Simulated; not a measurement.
# Trial structures of RbPO3

RbPO3 was placed in 4 structures, taken from a database of computed structures, borrowed from other compounds or built from prototypes, and relaxed with PBEsol and then r2SCAN+rVV10 in a PAW code, symmetry kept. Energies are static, from a final single point; gaps are the least over its mesh and special points. Computed values for non-magnetic cells; some structures come from databases, others from prototypes and may be hypothetical.

```csv
start,ends in,volume (Å³/atom),"energy, r2SCAN+rVV10 (meV/atom)","gap, r2SCAN+rVV10 (eV)",shaken (PBEsol)
database cell Cmcm (10 atoms),Cmcm,17.92,0,5.25,not tested
NaNbO3 type (No. 161),R3m,17.33,200,3.82,not tested
NaCO3 type (No. 167),R-3c,19.98,219,3.95,not tested
KVCl3 type (No. 194),P6_3/mmc,13.68,276,5.37,not tested
```
Energies count from the lowest cell; the last column tells what a randomly displaced small cell does when relaxed without symmetry, which tests only the distortions that fit it.

Of the symmetric cells the lowest is the one started from database cell Cmcm (10 atoms), which ends in Cmcm (No. 63), 200 meV an atom below the next (NaNbO3 type (No. 161)). Other structures, not tried here, could lie lower.

The cells in order of energy (the first three):
- database cell Cmcm (10 atoms): Cmcm, 17.92 Å³ an atom. Around Rb lie 10 O at 2.93–3.68 Å; around P lie 4 O at 1.49–1.59 Å; around O lie 1 P at 1.49 Å and 3 Rb at 2.93–2.97 Å; around O lie 2 P at 1.59 Å and 4 Rb at 3.68 Å.
- NaNbO3 type (No. 161): R3m, 17.33 Å³ an atom. Rb has 9 O at 2.85–3.08 Å; P has 3 O at 1.48 Å; O has 1 P at 1.48 Å and 3 Rb at 2.85–3.08 Å.
- NaCO3 type (No. 167): R-3c, 19.98 Å³ an atom. Rb has 6 O at 2.85 Å; P has 3 O at 1.48 Å; O has 1 P at 1.48 Å and 2 Rb at 2.85 Å.

The lowest symmetric cell:
```yaml
crystal:
  lattice:
    - [2.92895, -6.32422, 0.00000]
    - [2.92895, 6.32422, 0.00000]
    - [0.00000, 0.00000, 4.83684]
  atoms:
    - { symbol: Rb, position: [0.35201, 0.64799, 0.75000] }
    - { symbol: Rb, position: [0.64799, 0.35201, 0.25000] }
    - { symbol: P, position: [0.08129, 0.91871, 0.75000] }
    - { symbol: P, position: [0.91871, 0.08129, 0.25000] }
    - { symbol: O, position: [0.07911, 0.35986, 0.25000] }
    - { symbol: O, position: [0.64014, 0.92089, 0.25000] }
    - { symbol: O, position: [0.92089, 0.64014, 0.75000] }
    - { symbol: O, position: [0.35986, 0.07911, 0.75000] }
    - { symbol: O, position: [0.00000, 0.00000, 0.00000] }
    - { symbol: O, position: [0.00000, 0.00000, 0.50000] }
```

Wall time of the runs with 10 atoms in the input: r2SCAN+rVV10 single point (4 runs), 12 to 23 s each; PBEsol relaxation (4 runs), 11 s to 2.1 min each; r2SCAN+rVV10 relaxation (4 runs), 42 s to 4.5 min each. They ran on 4 threads of various Arm Neoverse and Intel Xeon processors. Launch command: `dft run input.yaml --threads 4 --pin off --max-ram 4608MiB --backend cpu --events-out ev --progress --plain --runs-dir out`. This isn't a like-for-like benchmark. The hosts were shared, so the times are rough. The program was a development build.
